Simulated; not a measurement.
# MoSe2: band structure with LDA

Aim: the band structure of MoSe2 with LDA.

All numbers are computed with an electronic-structure code; they aren't measurements. Logs are shortened: lines on timing, memory, paths and dates and some standing lists are left out, and cuts for length are marked.

**1. The slab as given**

The cell holds a slab with vacuum, 12 atoms: a = 3.321 Å, b = 3.321 Å, c = 36.044 Å, α = 90.00°, β = 90.00°, γ = 120.00°.

**2. Band structure, LDA**

Contents of input.yaml:

```yaml
crystal:
  lattice:
    - [3.3211509288, 0.0, 0.0]
    - [-1.6605754644, 2.8762010742, 0.0]
    - [0.0, 0.0, 36.0444960177]
  atoms:
    - { symbol: Mo, position: [0.3333333333, 0.6666666667, 0.09443561] }
    - { symbol: Mo, position: [0.3333333333, 0.6666666667, 0.71745769] }
    - { symbol: Mo, position: [0.6666666667, 0.3333333333, 0.28254231] }
    - { symbol: Mo, position: [0.6666666667, 0.3333333333, 0.90556439] }
    - { symbol: Se, position: [0.6666666667, 0.3333333333, 0.04853547] }
    - { symbol: Se, position: [0.6666666667, 0.3333333333, 0.67161691] }
    - { symbol: Se, position: [0.3333333333, 0.6666666667, 0.2366364] }
    - { symbol: Se, position: [0.3333333333, 0.6666666667, 0.85966561] }
    - { symbol: Se, position: [0.6666666667, 0.3333333333, 0.14033439] }
    - { symbol: Se, position: [0.6666666667, 0.3333333333, 0.7633636] }
    - { symbol: Se, position: [0.3333333333, 0.6666666667, 0.32838309] }
    - { symbol: Se, position: [0.3333333333, 0.6666666667, 0.95146453] }
hamiltonian:
  xc: lda
  pseudopotentials: { kind: paw }
kpoints:
  mp_grid: { grid: [9, 9, 1] }
  band_path:
    path:
      - [[0.0, 0.0, 0.0], [0.5, 0.0, 0.0], [0.3333333333, 0.3333333333, 0.0], [0.0, 0.0, 0.0], [0.0, 0.0, 0.5], [0.5, 0.0, 0.5], [0.3333333333, 0.3333333333, 0.5], [0.0, 0.0, 0.5]]
      - [[0.5, 0.0, 0.5], [0.5, 0.0, 0.0]]
      - [[0.3333333333, 0.3333333333, 0.0], [0.3333333333, 0.3333333333, 0.5]]
    npoints: 10
scf:
  occupations: { method: fermi_dirac, width: 0.05 }
  n_extra_bands: 30
output:
  forces: true
  stress: true
  eigenvalues: true
  fatbands: false
```

Potentials or basis: built-in PAW.

Started as:

```sh
$ dft run input.yaml --threads 4 --pin off --max-ram 11264MiB --backend cpu --events-out ev --progress --plain --runs-dir out
```

The log of the run:

```text
Warning: RAYON_NUM_THREADS=4 ignored (pool sized by the plan → 4); use --threads N
scf.n_extra_bands = 30 over 92 filled bands (N_el = 184.0): the run solves 122 bands
Engine: dft, aarch64-unknown-linux-gnu
Pseudopotentials: kind: paw
Pseudopotential: Mo, paw, valence charge 14, recommended cutoff 420 eV (normal), Mo.paw
Pseudopotential: Se, paw, valence charge 16, recommended cutoff 420 eV (normal), Se.paw
Functional definition: SPW92
  exchange = slater_x
  correlation = pw_c
Crystal: 12 atoms, lattice volume = 344.308 Å³
Basis set: ecut = 420 eV, 6841 PW (Γ)
Bands: 122, of which v1, the nominal top of the filled ones, is band 92 counted from 1 (91 counted from 0)
Symmetry: 12 space group operations
Space group: P-3m1 (ITA 164), of the structure as read, at distance tolerance 7.0e-5 Å
k-points: 12 of 81
Non-local potential: Mo, projectors of the file, l = 0: 3, l = 1: 2, l = 2: 2, l = 3: 1
Non-local potential: Se, projectors of the file, l = 0: 2, l = 1: 2, l = 2: 3, l = 3: 1
PAW form: soft (Blöchl's): semilocal exchange-correlation on the pseudo side does not see the compensation charge
PAW frozen core: Mo, regenerated for the run's functional, and the local potential with it (the file was generated under x = pbe(κ = 0.804, μ = 0.2195149727645171), c = pbe(β = 0.06672455060314922))
PAW frozen core: Se, regenerated for the run's functional, and the local potential with it (the file was generated under x = pbe(κ = 0.804, μ = 0.2195149727645171), c = pbe(β = 0.06672455060314922))
PAW one-centre angular grid: Mo, 590 points (default); XC on 64 Gauss nodes
PAW one-centre angular grid: Se, 590 points (default); XC on 64 Gauss nodes
Initial density: superposition of atomic densities (neutral atoms: chi_scale 0, normalization atom), corrected by the library's trained network
Initial wavefunctions: pseudopotential atomic-orbital guess
Functional: x = slater, c = lda
SCF iter   1: F=—  HF=-62445.838593 eV  |F-HF|=—  |Δ(HF+E_count)|=         —  Δρ=6.11e-3  dr2=1.49e-1  ethr=1.77e-3  ⟨swp⟩=6.6  Hψ=5774  notcnv=0  defer=99
preconditioner: auto → Resta (q_TF=auto, 2.458 Å⁻¹)  ε∞=3.9  [insulator: Δε(μ)=1.049 eV  Ē_g=10.014 eV  σ=0.050 eV  W_gap=1.00  n_scr=106 (ndim 8)  ℏωp=17.0 eV  f_vac=0.296  D(μ)=0.00/eV (n_scr^D=0)  ε∞_Penn≈3.9  vacuum switching on, ρ_ref=7.3e-3 e/Å³]
SCF iter   2: F=—  HF=-62445.832028 eV  |F-HF|=—  |Δ(HF+E_count)|=   6.57e-3  Δρ=3.45e-3  dr2=8.23e-2  ethr=8.12e-5  ⟨swp⟩=2.0  Hψ=2274  notcnv=0  defer=203
SCF iter   3: F=—  HF=-62445.826595 eV  |F-HF|=—  |Δ(HF+E_count)|=   5.43e-3  Δρ=2.25e-3  dr2=9.88e-3  ethr=4.47e-5  ⟨swp⟩=2.0  Hψ=1589  notcnv=0  defer=203
SCF iter   4: F=—  HF=-62445.827299 eV  |F-HF|=—  |Δ(HF+E_count)|=   7.04e-4  Δρ=6.14e-4  dr2=7.27e-4  ethr=5.37e-6  ⟨swp⟩=2.0  Hψ=1474  notcnv=0  defer=203
SCF iter   5: F=—  HF=-62445.827417 eV  |F-HF|=—  |Δ(HF+E_count)|=   1.18e-4  Δρ=1.81e-4  dr2=2.56e-4  ethr=3.95e-7  ⟨swp⟩=2.3  Hψ=1663  notcnv=0  defer=203
SCF iter   6: F=—  HF=-62445.827409 eV  |F-HF|=—  |Δ(HF+E_count)|=   7.76e-6  Δρ=5.98e-5  dr2=2.24e-5  ethr=1.39e-7  ⟨swp⟩=2.1  Hψ=1575  notcnv=0  defer=203
SCF iter   7: F=—  HF=-62445.827458 eV  |F-HF|=—  |Δ(HF+E_count)|=   4.93e-5  Δρ=1.56e-5  dr2=1.62e-6  ethr=1.22e-8  ⟨swp⟩=2.0  Hψ=1692  notcnv=0  defer=202
SCF iter   8: F=—  HF=-62445.827459 eV  |F-HF|=—  |Δ(HF+E_count)|=   7.84e-7  Δρ=1.14e-5  dr2=2.16e-6  ethr=8.78e-10  ⟨swp⟩=2.2  Hψ=1630  notcnv=0  defer=202
SCF iter   9: F=—  HF=-62445.827459 eV  |F-HF|=—  |Δ(HF+E_count)|=   1.01e-7  Δρ=4.23e-6  dr2=2.00e-7  ethr=8.78e-10  ⟨swp⟩=2.0  Hψ=1497  notcnv=0  defer=202
SCF iter  10: F=-62445.827459 eV  HF=-62445.827459 eV  |F-HF|=7.36e-9  |Δ(HF+E_count)|=   1.58e-8  Δρ=9.53e-7  dr2=1.20e-8  ethr=5.43e-11  ⟨swp⟩=13.5  Hψ=7700  notcnv=0
SCF 1 converged in 10 iterations: F = -62445.827459 eV  dr2 = 1.20e-8
NSCF: frozen V_eff on 93 k-points
SCF converged after 10 iterations
Free energy (F): -62445.827459 eV
Harris-Foulkes:  -62445.827459 eV  (|F-HF|=7.36e-9)
Internal energy: -62445.827457 eV  (E = F + TS)
E sigma→0 (E₀):  -62445.827458 eV
Entropy (-TS):   -0.000001 eV (-0.000 meV/atom)
Fermi energy:    7.348425 eV
--- Per-component energies (eV) ---
  E_band       = -4263.136867
  E_kinetic    = 2719.316563
  E_local      = -153510.306974  (includes V_loc(G=0)·N_el)
  E_nonlocal   = -4118.637712
  E_hartree    = 75617.919373
  E_xc         = -1559.992081
  E_vxc        = -1704.586305  (∫ρ·V_xc dr)
  E_paw        = -26974.966895  (= ΣΔE_a)
  E_vpaw       = 1115.224955  (= ΣTr[D̂ρ^β])
  E_aug_tail   = -0.004651  (compensation charges beyond the density's cutoff)
  E_ewald      = 45361.214757
  E_core_change = 19.630163  (= ΣΔE_core)
  E_smearing   = -0.000001  (= −TS)
  E_closure    = 0.000000  (closes the sum)
  Σ components = -62445.827459   (vs F -62445.827459, Δ=0.00e0)
--- Forces (eV/Å), atoms counted from 1 ---
  atom   1  Mo    -0.00000000    -0.00000000    -0.00162737
  atom   2  Mo    -0.00000000     0.00000000     0.01488063
  atom   3  Mo     0.00000000     0.00000000    -0.01488063
  atom   4  Mo     0.00000000     0.00000000     0.00162737
  atom   5  Se     0.00000000    -0.00000000     0.32471711
  atom   6  Se     0.00000000    -0.00000000     0.40469873
  atom   7  Se     0.00000000     0.00000000     0.32169715
  atom   8  Se     0.00000000     0.00000000     0.32253475
  atom   9  Se    -0.00000000    -0.00000000    -0.32253475
  atom  10  Se    -0.00000000    -0.00000000    -0.32169715
  atom  11  Se    -0.00000000     0.00000000    -0.40469873
  atom  12  Se    -0.00000000     0.00000000    -0.32471711
  max |Σ_I F_I| component: 1.67e-16 eV/Å
--- Stress (GPa, compression-positive) ---
       -4.417451       0.000000      -0.000000
       -0.000000      -4.417451       0.000000
       -0.000000       0.000000      -3.035434
  P = ⅓ Tr σ = -3.9568 GPa (-39.568 kbar)
--- Band table (eV; the first three rows and the last of 12) ---
  k-point 0: bands = ["-54.0942", "-54.0942", "-54.0927", "-54.0927", "-40.9148", "-40.9148", "-40.9148", "-40.9148", "-40.9143", "-40.9143", "-40.9143", "-40.9143", "-40.9121", "-40.9121", "-40.9121", "-40.9121", "-40.9029", "-40.9029", "-40.9029", "-40.9029", "-40.8783", "-40.8783", "-40.8782", "-40.8782", "-40.8772", "-40.8772", "-40.8771", "-40.8771", "-40.8753", "-40.8753", "-40.8753", "-40.8753", "-40.8638", "-40.8638", "-40.8634", "-40.8634", "-40.8634", "-40.8634", "-40.8615", "-40.8614", "-40.8603", "-40.8603", "-40.8472", "-40.8472", "-28.2977", "-28.2977", "-28.2963", "-28.2963", "-28.1278", "-28.1278", "-28.1278", "-28.1278", "-28.1264", "-28.1264", "-28.1264", "-28.1264", "-7.6962", "-7.6618", "-7.6143", "-7.5783", "-6.6937", "-6.6335", "-6.5613", "-6.5124", "0.8681", "1.0371", "1.2749", "1.4715", "4.1005", "4.3911", "4.3911", "4.3924", "4.3924", "4.3950", "4.3950", "4.3972", "4.3972", "4.4960", "5.0299", "5.3783", "5.3783", "5.3836", "5.3836", "5.3908", "5.3908", "5.3962", "5.3962", "5.5531", "6.1450", "6.4679", "6.7121", "6.8368", "9.4012", "9.4012", "9.4097", "9.4097", "9.4221", "9.4221", "9.4296", "9.4296", "9.6385", "9.6385", "9.6674", "9.6674", "9.6993", "9.6993", "9.7191", "9.7191", "11.4557", "11.6089", "11.9455", "12.2895", "12.3580", "12.5788", "13.5521", "14.5480", "14.6670", "14.7765", "14.8320", "14.9622", "15.0619", "15.5008"]
  k-point 1: bands = ["-54.0917", "-54.0917", "-54.0902", "-54.0902", "-40.9148", "-40.9148", "-40.9144", "-40.9144", "-40.9144", "-40.9143", "-40.9139", "-40.9139", "-40.9120", "-40.9120", "-40.9116", "-40.9116", "-40.9028", "-40.9028", "-40.9024", "-40.9024", "-40.8783", "-40.8783", "-40.8783", "-40.8783", "-40.8774", "-40.8774", "-40.8772", "-40.8772", "-40.8754", "-40.8754", "-40.8753", "-40.8753", "-40.8636", "-40.8636", "-40.8635", "-40.8635", "-40.8634", "-40.8634", "-40.8612", "-40.8612", "-40.8601", "-40.8601", "-40.8470", "-40.8470", "-28.2913", "-28.2913", "-28.2899", "-28.2899", "-28.1569", "-28.1569", "-28.1556", "-28.1556", "-28.1344", "-28.1344", "-28.1331", "-28.1331", "-7.5332", "-7.4994", "-7.4525", "-7.4170", "-6.6029", "-6.5453", "-6.4766", "-6.4302", "1.0684", "1.2345", "1.4706", "1.6683", "3.8306", "3.9730", "3.9768", "3.9835", "3.9881", "4.1302", "4.4453", "4.5538", "4.5565", "4.5608", "4.5645", "4.6314", "5.1162", "5.1229", "5.1319", "5.1386", "5.4441", "5.5083", "5.6649", "5.9370", "6.1456", "6.4131", "6.5602", "6.6272", "8.9744", "8.9884", "8.9928", "9.0263", "9.0265", "9.1247", "9.1841", "9.2285", "9.3820", "9.4114", "9.4528", "9.4845", "9.6355", "9.6592", "9.6808", "9.6926", "11.8105", "12.0432", "12.7401", "13.0395", "13.0775", "13.3126", "13.8483", "14.8249", "15.0046", "15.2906", "15.5235", "15.7298", "15.8194", "15.9888"]
  k-point 2: bands = ["-54.0854", "-54.0854", "-54.0839", "-54.0839", "-40.9147", "-40.9147", "-40.9143", "-40.9143", "-40.9132", "-40.9132", "-40.9127", "-40.9127", "-40.9120", "-40.9120", "-40.9105", "-40.9105", "-40.9028", "-40.9028", "-40.9012", "-40.9012", "-40.8785", "-40.8785", "-40.8784", "-40.8784", "-40.8779", "-40.8779", "-40.8773", "-40.8773", "-40.8757", "-40.8757", "-40.8755", "-40.8755", "-40.8639", "-40.8639", "-40.8636", "-40.8636", "-40.8631", "-40.8630", "-40.8606", "-40.8606", "-40.8595", "-40.8595", "-40.8464", "-40.8464", "-28.2752", "-28.2752", "-28.2738", "-28.2738", "-28.2300", "-28.2300", "-28.2287", "-28.2287", "-28.1511", "-28.1511", "-28.1498", "-28.1498", "-7.0852", "-7.0538", "-7.0100", "-6.9767", "-6.3542", "-6.3044", "-6.2459", "-6.2071", "1.5407", "1.6878", "1.9022", "2.0860", "3.0697", "3.0826", "3.1051", "3.1454", "3.2507", "3.4294", "3.5857", "3.6676", "4.5757", "4.5843", "4.5962", "4.6053", "4.9819", "4.9896", "4.9998", "5.0072", "5.1844", "5.3027", "5.4937", "5.6926", "5.9017", "5.9690", "6.0013", "6.0103", "8.2471", "8.3782", "8.5532", "8.7403", "8.8548", "8.8891", "8.9233", "8.9680", "8.9998", "9.0518", "9.2019", "9.3061", "10.0633", "10.1046", "10.1527", "10.1842", "12.4498", "12.6711", "13.5426", "13.9017", "13.9244", "14.3432", "14.6073", "15.2617", "15.3104", "15.3749", "15.4917", "15.5608", "15.5673", "15.7286"]
  k-point 11: bands = ["-54.0703", "-54.0703", "-54.0688", "-54.0688", "-40.9130", "-40.9130", "-40.9123", "-40.9123", "-40.9119", "-40.9119", "-40.9118", "-40.9118", "-40.9099", "-40.9099", "-40.9096", "-40.9096", "-40.9006", "-40.9006", "-40.9004", "-40.9004", "-40.8797", "-40.8797", "-40.8789", "-40.8789", "-40.8782", "-40.8781", "-40.8777", "-40.8777", "-40.8765", "-40.8765", "-40.8758", "-40.8758", "-40.8646", "-40.8646", "-40.8639", "-40.8639", "-40.8618", "-40.8618", "-40.8592", "-40.8592", "-40.8582", "-40.8582", "-40.8451", "-40.8451", "-28.3136", "-28.3136", "-28.3123", "-28.3123", "-28.2811", "-28.2811", "-28.2798", "-28.2798", "-28.2364", "-28.2364", "-28.2350", "-28.2350", "-5.6794", "-5.6794", "-5.6756", "-5.6756", "-5.5605", "-5.5605", "-5.5556", "-5.5556", "1.5287", "1.5550", "1.5910", "1.6185", "2.0732", "2.0732", "2.0881", "2.0881", "2.5665", "2.6112", "2.6660", "2.7043", "3.1311", "3.1311", "3.1981", "3.1981", "3.6525", "3.6525", "3.7397", "3.7397", "4.5312", "4.5312", "4.5686", "4.5686", "6.5158", "6.5449", "6.5837", "6.6131", "7.9961", "7.9961", "7.9969", "7.9969", "8.8893", "9.0635", "9.2942", "9.4768", "9.6135", "9.6135", "9.6424", "9.6424", "10.8375", "10.8375", "10.8921", "10.8921", "12.5436", "12.8826", "13.3299", "13.4110", "13.4110", "13.5543", "13.5543", "13.7221", "15.3700", "15.3700", "15.7290", "15.7290", "16.3804", "16.6848"]
```

It took 45 s on 4 threads of Arm Neoverse V1, shared host; peak memory 2.2 GiB.

What came out:

* Free energy: -62445.8275 eV
* Largest force: 0.405 eV/Å
* Band gap on the k mesh: 1.16 eV, indirect (least direct gap 1.38 eV)
* Band gap along the path: 1.11 eV, indirect (least direct gap 1.38 eV)

Forces on the atoms (eV/Å):
```
Mo   0.000  0.000 -0.002
Mo   0.000  0.000  0.015
Mo   0.000  0.000 -0.015
Mo   0.000  0.000  0.002
Se   0.000  0.000  0.325
Se   0.000  0.000  0.405
Se   0.000  0.000  0.322
Se   0.000  0.000  0.323
Se   0.000  0.000 -0.323
Se   0.000  0.000 -0.322
Se   0.000  0.000 -0.405
Se   0.000  0.000 -0.325
```

Levels at the corners of the path, in eV from the valence-band top:
| point | band 88 | band 89 | band 90 | band 91 | band 92 | band 93 | band 94 | band 95 | band 96 | band 97 |
| --- | --- | --- | --- | --- | --- | --- | --- | --- | --- | --- |
| Γ | -1.28 | -0.69 | -0.37 | -0.12 | 0.00 | 2.56 | 2.56 | 2.57 | 2.57 | 2.59 |
| M | -0.94 | -0.93 | -0.93 | -0.92 | -0.90 | 1.59 | 1.60 | 1.60 | 1.61 | 1.94 |
| K | -2.27 | -0.32 | -0.29 | -0.25 | -0.22 | 1.16 | 1.16 | 1.16 | 1.16 | 2.05 |
| Γ | -1.28 | -0.69 | -0.37 | -0.12 | 0.00 | 2.56 | 2.56 | 2.57 | 2.57 | 2.59 |
| A | -1.28 | -0.69 | -0.37 | -0.12 | 0.00 | 2.56 | 2.56 | 2.57 | 2.57 | 2.59 |
| L | -0.94 | -0.93 | -0.93 | -0.92 | -0.90 | 1.59 | 1.60 | 1.60 | 1.61 | 1.94 |
| H | -2.27 | -0.32 | -0.29 | -0.25 | -0.22 | 1.16 | 1.16 | 1.16 | 1.16 | 2.05 |
| A | -1.28 | -0.69 | -0.37 | -0.12 | 0.00 | 2.56 | 2.56 | 2.57 | 2.57 | 2.59 |
| L | -0.94 | -0.93 | -0.93 | -0.92 | -0.90 | 1.59 | 1.60 | 1.60 | 1.61 | 1.94 |
| M | -0.94 | -0.93 | -0.93 | -0.92 | -0.90 | 1.59 | 1.60 | 1.60 | 1.61 | 1.94 |
| K | -2.27 | -0.32 | -0.29 | -0.25 | -0.22 | 1.16 | 1.16 | 1.16 | 1.16 | 2.05 |
| H | -2.27 | -0.32 | -0.29 | -0.25 | -0.22 | 1.16 | 1.16 | 1.16 | 1.16 | 2.05 |

Caveat: the PAW data sets come from PBE, with cores solved anew for the run's functional, which leaves a small shift of forces and pressure.
